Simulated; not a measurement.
Runs of the program on MnAu. It takes space group Pm-3m (No. 221, cubic). The conventional cell has a = 3.208 Å, b = 3.208 Å, c = 3.208 Å, α = 90.00°, β = 90.00°, γ = 90.00°. Au (site symmetry m-3m) is surrounded by 8 Mn at 2.78 Å. Mn (site symmetry m-3m) is surrounded by 8 Au at 2.78 Å. The cell comes from a database or a generator and needn't be the stable form of this composition.

```csv
task,level,spin,cell,k mesh,cutoff (eV),points for each segment of the path,mesh quality,gap on the mesh (eV),pressure (GPa),moment (μB),relaxed volume (Å³/atom)
relaxation of cell and atoms,BLYP+D3(BJ),"collinear, ferromagnetic start",relaxed,8 × 8 × 8,420,-,not flagged,none,0.0,3.89,16.04
relaxation of cell and atoms,RPBE+D3(BJ),"collinear, ferromagnetic start",relaxed,8 × 8 × 8,420,-,not flagged,none,0.0,3.82,14.04
band structure,r2SCAN,"non-collinear, ferromagnetic start, SOC",as given,6 × 6 × 6,500,14,not flagged,none,(c),4.40,-
single point,B3LYP,"collinear, ferromagnetic start",as given,5 × 5 × 5,420,-,coarse,none,(b),(a),-
```

Alike in all rows: potentials or basis built-in PAW; smearing fermi-dirac 0.05 eV.

**Question.** Fill in the values left out.

**Answer.** (a) 4.35; (b) 10.5; (c) 0.4.

Caveats: some runs use coarse meshes; the PAW data sets come from PBE, with cores solved anew for the run's functional, which leaves a small shift of forces and pressure; the plane-wave basis is chosen anew once the cell has moved, so the energies of steps on either side of that aren't comparable (some runs); pairwise dispersion overbinds metals, which lowers pressure and volume (some runs); the magnetic or orbital state may not be the lowest (some runs); the thresholds are loose for stress (some runs).

A k mesh can miss the band edges, and rows without SOC leave out spin-orbit coupling on Au.

A gap of «none» marks a metal or a gap under the smearing width.

Runs at the PBE level aren't shown here.

Wall times with 2 atoms in the input: BLYP+D3(BJ) cell relaxation, 38 s; RPBE+D3(BJ) cell relaxation, 46 s; B3LYP single point, 56 s; r2SCAN band structure with spin-orbit coupling, 1.7 min. They ran on 2 threads of various AMD EPYC and Intel Xeon processors. Launch command: `dft run input.yaml --threads 2 --pin off --max-ram 5632MiB --backend cpu --events-out ev --progress --plain --runs-dir out`. Each time covers all that its run computed. The hosts were shared, so the times are rough. The program was a development build.
